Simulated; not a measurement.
A plane-wave DFT run (scalar-relativistic PAW potentials unless the input names others): input and command.

```yaml
crystal:
  lattice:
    - [5.84823106, 0.0, 0.0]
    - [0.0, 5.84823106, 0.0]
    - [0.0, 0.0, 5.84823106]
  atoms:
    - { symbol: Ti, position: [0.5, 0.5, 0.5] }
    - { symbol: Os, position: [0.0, 0.0, 0.0] }
basis:
  ecutwfc: 420
kpoints:
  mp_grid: { grid: [14, 14, 14] }
hamiltonian:
  xc: pbe
scf:
  occupations: { method: gaussian, width: 0.1 }
  max_iter: 100
output:
  forces: true
  eigenvalues: true
  stress: true
```

```bash
dft run input.yaml --threads 1 --pin off --max-ram 2560MiB --backend cpu --events-out ev --progress --plain --runs-dir out
```

Abridged log:
```
Basis set: ecut = 420 eV, 3887 PW (Γ), exchange–correlation on 80×80×80 points (8 copies of the dense FFT grid, shifted against one another)
Bands: 18, of which v1, the nominal top of the filled ones, is band 14 counted from 1 (13 counted from 0)
Symmetry: 48 space group operations
k-points: 120 of 2744
SCF iter   1: F=—  HF=-13868.651603 eV  |F-HF|=—  |Δ(HF+E_count)|=         —  Δρ=2.50e-2  dr2=4.05e0  ethr=1.77e-3  ⟨swp⟩=4.6  Hψ=8285  notcnv=0
SCF iter   2: F=—  HF=-13868.622816 eV  |F-HF|=—  |Δ(HF+E_count)|=   2.88e-2  Δρ=1.53e-2  dr2=1.48e0  ethr=1.77e-3  ⟨swp⟩=1.0  Hψ=3120  notcnv=0
SCF iter   3: F=—  HF=-13868.634417 eV  |F-HF|=—  |Δ(HF+E_count)|=   1.16e-2  Δρ=5.56e-3  dr2=1.88e-1  ethr=1.77e-3  ⟨swp⟩=1.0  Hψ=2160  notcnv=0
SCF iter   4: F=—  HF=-13868.636050 eV  |F-HF|=—  |Δ(HF+E_count)|=   1.63e-3  Δρ=2.02e-3  dr2=1.84e-2  ethr=6.72e-4  ⟨swp⟩=1.0  Hψ=2160  notcnv=0
SCF iter   5: F=—  HF=-13868.636893 eV  |F-HF|=—  |Δ(HF+E_count)|=   8.43e-4  Δρ=1.22e-3  dr2=7.72e-4  ethr=6.56e-5  ⟨swp⟩=1.3  Hψ=2222  notcnv=0
SCF iter   6: F=—  HF=-13868.637724 eV  |F-HF|=—  |Δ(HF+E_count)|=   8.32e-4  Δρ=1.28e-3  dr2=3.88e-3  ethr=2.76e-6  ⟨swp⟩=2.8  Hψ=3450  notcnv=0
SCF iter   7: F=—  HF=-13868.637431 eV  |F-HF|=—  |Δ(HF+E_count)|=   2.93e-4  Δρ=1.13e-3  dr2=1.38e-3  ethr=2.76e-6  ⟨swp⟩=1.1  Hψ=2277  notcnv=0
SCF iter   8: F=—  HF=-13868.635166 eV  |F-HF|=—  |Δ(HF+E_count)|=   2.27e-3  Δρ=1.12e-3  dr2=2.03e-3  ethr=2.76e-6  ⟨swp⟩=2.2  Hψ=3066  notcnv=0
   ...
SCF iter   1: F=—  HF=-13868.641668 eV  |F-HF|=—  |Δ(HF+E_count)|=         —  Δρ=6.26e-4  dr2=1.76e-3  ethr=6.32e-6  ⟨swp⟩=2.0  Hψ=14534  notcnv=0
SCF iter   2: F=—  HF=-13868.641727 eV  |F-HF|=—  |Δ(HF+E_count)|=   5.97e-5  Δρ=1.24e-3  dr2=8.71e-3  ethr=6.28e-6  ⟨swp⟩=1.0  Hψ=2520  notcnv=0  recentre
SCF iter   3: F=—  HF=-13868.641716 eV  |F-HF|=—  |Δ(HF+E_count)|=   1.17e-5  Δρ=3.87e-4  dr2=5.58e-4  ethr=6.28e-6  ⟨swp⟩=1.0  Hψ=2520  notcnv=0
SCF iter   4: F=—  HF=-13868.641757 eV  |F-HF|=—  |Δ(HF+E_count)|=   4.17e-5  Δρ=7.07e-4  dr2=2.87e-3  ethr=1.99e-6  ⟨swp⟩=1.0  Hψ=2520  notcnv=0  recentre
SCF iter   5: F=—  HF=-13868.641746 eV  |F-HF|=—  |Δ(HF+E_count)|=   1.19e-5  Δρ=7.68e-5  dr2=5.13e-6  ethr=1.99e-6  ⟨swp⟩=1.0  Hψ=2520  notcnv=0
SCF iter   6: F=—  HF=-13868.641760 eV  |F-HF|=—  |Δ(HF+E_count)|=   1.40e-5  Δρ=2.24e-5  dr2=2.51e-6  ethr=1.83e-8  ⟨swp⟩=2.0  Hψ=4188  notcnv=0
SCF iter   7: F=—  HF=-13868.641760 eV  |F-HF|=—  |Δ(HF+E_count)|=   1.21e-7  Δρ=1.58e-5  dr2=1.15e-6  ethr=8.95e-9  ⟨swp⟩=1.0  Hψ=2520  notcnv=0
SCF iter   8: F=-13868.641760 eV  HF=-13868.641760 eV  |F-HF|=7.28e-12  |Δ(HF+E_count)|=   2.16e-8  Δρ=3.09e-6  dr2=4.01e-8  ethr=3.57e-10  ⟨swp⟩=3.0  Hψ=7896  notcnv=0
SCF 2 converged in 8 iterations: F = -13868.641760 eV  dr2 = 4.01e-8
SCF converged after 42 iterations (34 of them on 18 bands)
the SCF continued from solved bands 1 time: it had met the step criteria, and a check or a search after that, or one behind its result, did not accept the state (scf_continued_from_solved_bands); the iterations above count all of it, but for earlier runs of one resumed from a density
Free energy (F): -13868.641760 eV
Harris-Foulkes:  -13868.641760 eV  (|F-HF|=7.28e-12)
Internal energy: -13868.425640 eV  (E = F + TS)
E sigma→0 (E₀):  -13868.533700 eV
Entropy (-TS):   -0.216119 eV (-108.060 meV/atom)
Fermi energy:    -0.441512 eV
--- Forces (eV/Å), atoms counted from 1 ---
  atom   1  Ti     0.00000000     0.00000000     0.00000000
  atom   2  Os     0.00000000     0.00000000     0.00000000
--- Stress (GPa, compression-positive) ---
       -3.145919       0.000000       0.000000
        0.000000      -3.145919       0.000000
        0.000000       0.000000      -3.145919
  P = ⅓ Tr σ = -3.1459 GPa (-31.459 kbar)
```

The run was meant for a cell not far from equilibrium. What should be changed?

The fault is a lattice typed in bohr (lattice vectors times 1.890). Setting it back cures it. The run converged all the same, with an energy at zero smearing 8.5 eV/atom above the reference's, pressure -3.15 GPa, largest force 0.000 eV/Å, no gap on the mesh, so convergence alone doesn't show that an input is right. A reference run of the cell with lattice vectors 3.0948 0.0000 0.0000; 0.0000 3.0948 0.0000; 0.0000 0.0000 3.0948 Å and the atoms in their places converged with pressure -0.01 GPa, largest force 0.000 eV/Å, no gap on the mesh.

Time: 95 s on 1 thread of Arm Neoverse V1, on a shared host, peak memory 0.66 GiB.